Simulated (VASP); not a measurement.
# HCl (I4/mmm) in VASP: notebook, part 2 of 2

VASP 6.6.1. The steps go on from the part before.

### Step 4. Single point, PBE

Contents of INCAR:

```
  PREC = Accurate
  ENCUT = 520
  EDIFF = 1E-6
  ISMEAR = 1
  SIGMA = 0.05
  LREAL = F
  LASPH = T
  NELM = 60
  ALGO = Normal
  ISIF = 2
  LWAVE = F
  LCHARG = T
  GGA = PE
  LELF = T
  LVHAR = T
  NBANDS = 11
```

Contents of KPOINTS:

```
Automatic mesh
0
Gamma
  6 6 6
```

Contents of POSCAR:

```
HCl
1.0
    0.0000000000      3.4081898358      3.4083410983
    1.5304107753      0.0000000000      3.4083410983
    1.5304107753      3.4081898358      0.0000000000
H Cl
1 1
Direct
    0.0000000000      0.0000000000      0.0000000000
    0.5000000000      0.5000000000      0.5000000000
```

Potentials or basis: VASP PAW PBE potentials, release 64 (H, Cl).

Started as:

```sh
$ cat potpaw_PBE.64/H/POTCAR potpaw_PBE.64/Cl/POTCAR > POTCAR
$ mpirun -np 1 vasp_std > vasp.out
```

OUTCAR:

```text
PREC = Accurate
   ENCUT = 520
   EDIFF = 1E-6
   ISMEAR = 1
   LREAL = F
   LASPH = T
   NELM = 60
   ISIF = 2
   GGA = PE

 ion  position               nearest neighbor table
   1  0.000  0.000  0.000-   2 1.53   2 1.53
   2  0.500  0.500  0.500-   1 1.53   1 1.53

  LATTYP: Found a face centered orthorhombic cell.
 ALAT       =     3.0608215506
 B/A-ratio  =     2.2269771559
 C/A-ratio  =     2.2270759938

  Lattice vectors:

 A1 = (   0.0000000000,   3.4081898358,   3.4083410983)
 A2 = (   1.5304107753,   0.0000000000,   3.4083410983)
 A3 = (   1.5304107753,   3.4081898358,   0.0000000000)

Analysis of symmetry for initial positions (statically):
=====================================================================
 Subroutine PRICEL returns:
 Original cell was already a primitive cell.

 Routine SETGRP: Setting up the symmetry group for a
 face centered orthorhombic supercell.

 Subroutine GETGRP returns: Found  8 space group operations
 (whereof  8 operations were pure point group operations)
 out of a pool of  8 trial point group operations.

The static configuration has the point symmetry D_2h.

Analysis of symmetry for dynamics (positions and initial velocities):
=====================================================================
 Subroutine PRICEL returns:
 Original cell was already a primitive cell.

 Routine SETGRP: Setting up the symmetry group for a
 face centered orthorhombic supercell.

 Subroutine GETGRP returns: Found  8 space group operations
 (whereof  8 operations were pure point group operations)
 out of a pool of  8 trial point group operations.

The dynamic configuration has the point symmetry D_2h.

 Subroutine INISYM returns: Found  8 space group operations
 (whereof  8 operations are pure point group operations),
 and found     1 'primitive' translations

----------------------------------------------------------------------------------------

                                     Primitive cell

  volume of cell :      35.5553

  direct lattice vectors                    reciprocal lattice vectors
     0.000000000  3.408189836  3.408341098    -0.326709670  0.146705443  0.146698932
     1.530410775  0.000000000  3.408341098     0.326709670 -0.146705443  0.146698932
     1.530410775  3.408189836  0.000000000     0.326709670  0.146705443 -0.146698932

  length of vectors
     4.820015249  3.736167312  3.736029322     0.387017148  0.387017148  0.387017148

  position of ions in fractional coordinates (direct lattice)
     0.000000000  0.000000000  0.000000000
     0.500000000  0.500000000  0.500000000

  ion indices of the primitive-cell ions
   primitive index   ion index
                 1           1
                 2           2

----------------------------------------------------------------------------------------

 KPOINTS: Automatic mesh

Automatic generation of k-mesh.
 Grid dimensions read from file:
 generate k-points for:    6    6    6

 Generating k-lattice:

  Cartesian coordinates                     Fractional coordinates (reciprocal lattice)
    -0.054451612  0.024450907  0.024449822     0.166666667  0.000000000  0.000000000
     0.054451612 -0.024450907  0.024449822     0.000000000  0.166666667  0.000000000
     0.054451612  0.024450907 -0.024449822    -0.000000000 -0.000000000  0.166666667
[... 40 lines left out ...]
   number of dos      NEDOS =    301   number of ions     NIONS =      2
   total plane-waves  NPLWV =  28224
   dimension x,y,z NGX =    36 NGY =   28 NGZ =   28
   dimension x,y,z NGXF=    72 NGYF=   56 NGZF=   56
   ions per type =               1   1
   NGX,Y,Z   is equivalent  to a cutoff of  12.42, 12.46, 12.46 a.u.
   NGXF,Y,Z  is equivalent  to a cutoff of  24.83, 24.92, 24.92 a.u.
 SYSTEM =  unknown system
   PREC   = accura    normal or accurate (medium, high low for compatibility)
   ISTART =      0    job   : 0-new  1-cont  2-samecut
   ICHARG =      2    charge: 1-file 2-atom 10-const
   ISPIN  =      1    spin polarized calculation?
   LNONCOLLINEAR =      F non collinear calculations
   LSORBIT =      F    spin-orbit coupling
   LASPH  =      T    aspherical Exc in radial PAW
   ENCUT  =  520.0 eV  38.22 Ry    6.18 a.u.   8.96  6.95  6.95*2*pi/ulx,y,z
   NELM   =     60;   NELMIN=  2; NELMDL= -5     # of ELM steps
   EDIFF  = 0.1E-05   stopping-criterion for ELM
   LREAL  =      F    real-space projection
   EDIFFG = 0.1E-04   stopping-criterion for IOM
   NSW    =      0    number of steps for IOM
   IBRION =     -1    ionic relax: 0-MD 1-quasi-New 2-CG
   NFREE  =      0    steps in history (QN), initial steepest desc. (CG)
   ISIF   =      2    stress and relaxation
   ISYM   =      2    0-nonsym 1-usesym 2-fastsym
   POTIM  = 0.5000    time-step for ionic-motion
   TEBEG  =    0.0;   TEEND  =   0.0 temperature during run
   PSTRESS=    0.0 pullay stress
   NELECT =       8.0000    total number of electrons
   NUPDOWN=      -1.0000    fix difference up-down
   EMIN   =  10.00;   EMAX   =-10.00  energy-range for DOS
   EFERMI =   0.00;   METHOD = LEGACY
   ISMEAR =     1;   SIGMA  =   0.05  broadening in eV -4-tet -1-fermi 0-gaus
   EFERMI_NEDOS =   21; number of points for ismear=-14 and -15
   IALGO  =     38    algorithm
   IMIX   =      4    mixing-type and parameters
     AMIX     =   0.40;   BMIX     =  1.00
     AMIX_MAG =   1.60;   BMIX_MAG =  1.00
  volume/ion in A,a.u.               =      17.78       119.97
  Fermi-wavevector in a.u.,A,eV,Ry     =   0.995718  1.881635 13.489567  0.991455
  Thomas-Fermi vector in A             =   2.127758
   LORBIT       =      0    0 simple, 1 ext, 2 COOP (PROOUT), +10 PAW based schemes
   GGA     = PE    functional components
   LHFCALC =     F    Hartree Fock is set to
   AEXX    =    0.0000 exact exchange contribution
   IVDW    =     0    specifies the selected vdW correction
   LEPSILON=     F    determine dielectric tensor
   LRPA    =     F    only Hartree local field effects (RPA)
 non-spin polarized calculation
 Methfessel and Paxton  Order N= 1 SIGMA  =   0.05
  energy-cutoff  :      520.00
  volume of cell :       35.56
 maximum number of plane-waves:       970
   NGX = 17   NGY = 13   NGZ = 13

 number of electron       8.0000000 magnetization

 Free energy of the ion-electron system (eV)
  ---------------------------------------------------
  ext. energy  EPLUGINS =         0.00000000
  ---------------------------------------------------
  free energy    TOTEN  =        -5.53235127 eV

  energy without entropy =       -5.53272088  energy(sigma->0) =       -5.53247447

 E-fermi :  -1.9101     XC(G=0):  -7.4957

 val. band max:       -1.9403704478   @ k =   0.5000  -0.3333   0.1667
 cond. band min:       0.6227224338   @ k =   0.0000   0.5000   0.5000
 fundamental gap:      2.5630928816
 Fermi energy:        -1.9101239766

 k-point     1 :       0.0000    0.0000    0.0000
  band No.  band energies     occupation
      1     -16.6282      2.00000
      2      -2.3471      2.00000
      3      -2.2036      2.00000
      4      -2.2034      2.00000
      5       1.1163      0.00000
      6       5.2340      0.00000
      7       9.1519      0.00000
      8      14.5233      0.00000
      9      14.5236      0.00000
     10      15.5513      0.00000
     11      16.1201      0.00000
[... 309 lines left out ...]
 k-point    24 :       0.5000    0.3333    0.1667
  band No.  band energies     occupation
      1     -16.3981      2.00000
      2      -3.6157      2.00000
      3      -2.5556      2.00000
      4      -2.4873      2.00000
      5       0.8754      0.00000
      6       7.7922      0.00000
      7      10.1550      0.00000
      8      12.1541      0.00000
      9      14.4623      0.00000
     10      16.0742      0.00000
     11      17.2807      0.00000

 [... further k-points ...]

------------------------ aborting loop because EDIFF is reached ----------------------------------------

  FORCE on cell =-STRESS in cart. coord.  units (eV):
  Direction    XX          YY          ZZ          XY          YZ          ZX
  --------------------------------------------------------------------------------------
  -------------------------------------------------------------------------------------
  Total        0.3949662      0.3300897      0.3299625     -0.0000000      0.0000000      0.0000000
  in kB       17.7977741     14.8743421     14.8686091     -0.0000000      0.0000000      0.0000000
  external PRESSURE =      15.8469085 kB  Pullay stress =       0.0000000 kB

 VOLUME and BASIS-vectors are now :
 -----------------------------------------------------------------------------
  energy-cutoff  :      520.00
  volume of cell :       35.56
      direct lattice vectors                 reciprocal lattice vectors
     0.000000000  3.408189836  3.408341098    -0.326709670  0.146705443  0.146698932
     1.530410775  0.000000000  3.408341098     0.326709670 -0.146705443  0.146698932
     1.530410775  3.408189836  0.000000000     0.326709670  0.146705443 -0.146698932

 POSITION                                       TOTAL-FORCE (eV/Angst)
 -----------------------------------------------------------------------------------
      0.00000      0.00000      0.00000         0.000000      0.000000      0.000000
      1.53041      3.40819      3.40834        -0.000000     -0.000000      0.000000
 -----------------------------------------------------------------------------------
    total drift:                                0.000000      0.000000      0.000000

  FREE ENERGIE OF THE ION-ELECTRON SYSTEM (eV)
  ---------------------------------------------------
  free  energy   TOTEN  =        -5.5323512680 eV

  energy  without entropy=       -5.5327208834  energy(sigma->0) =       -5.53247447
```

stdout:

```text
POSCAR found type information on POSCAR H Cl
 POSCAR found :  2 types and       2 ions
 scaLAPACK will be used
 LDA part: xc-table for (Slater+PW92), standard interpolation
 POSCAR, INCAR and KPOINTS ok, starting setup
 FFT: planning ... GRIDC
 FFT: planning ... GRID_SOFT
 FFT: planning ... GRID
 WAVECAR not read
 entering main loop
```

Wall time 8.3 s (1 thread of Intel Xeon 6975P-C (Granite Rapids), shared host); peak memory 0.17 GiB.

Results:

```
Free energy            : -5.5324 eV
Pressure               : 1.6 GPa
Band gap on the k mesh : 2.56 eV, indirect (least direct gap 2.90 eV)
```

Levels at points of the mesh, in eV from the valence-band top:
```tsv
k point	band 2	band 3	band 4	band 5	band 6	band 7
(0.00, 0.00, 0.00)	-0.41	-0.26	-0.26	3.06	7.17	11.09
(0.50, 0.00, 0.00)	-7.50	-0.33	-0.23	8.51	9.62	13.69
(0.50, 0.50, 0.00)	-2.17	-0.54	-0.08	2.82	10.37	11.62
(0.50, 0.00, 0.50)	-2.17	-0.54	-0.08	2.82	10.37	11.62
(0.00, 0.50, 0.50)	-1.71	-1.71	-0.69	2.56	8.27	15.32
```

### Step 5. The runs side by side

```csv
level,k mesh,smearing,exchange at q = 0,grid for exact exchange (PRECFOCK),screening parameter,mesh quality,gap on the mesh (eV),pressure (GPa)
HSE06,4 × 4 × 4,gaussian 0.01 eV,truncated,Normal,0.2079 1/A,coarse,4.02,1.2
PBE,6 × 6 × 6,gaussian 0.01 eV,-,-,-,not flagged,2.56,1.6
PBE,6 × 6 × 6,methfessel-paxton 0.05 eV,-,-,-,not flagged,2.56,1.6
```

Alike in all rows: task single point; potentials or basis VASP PAW PBE potentials, release 64 (H, Cl); no spin polarisation; cell as given; cutoff (eV) 520.

Caveats: some runs use coarse meshes; the PAW data sets were made with another functional, which shifts forces and pressure a little (some runs).

Total energies depend on the potentials used, so only differences within one code and one set of settings carry meaning.
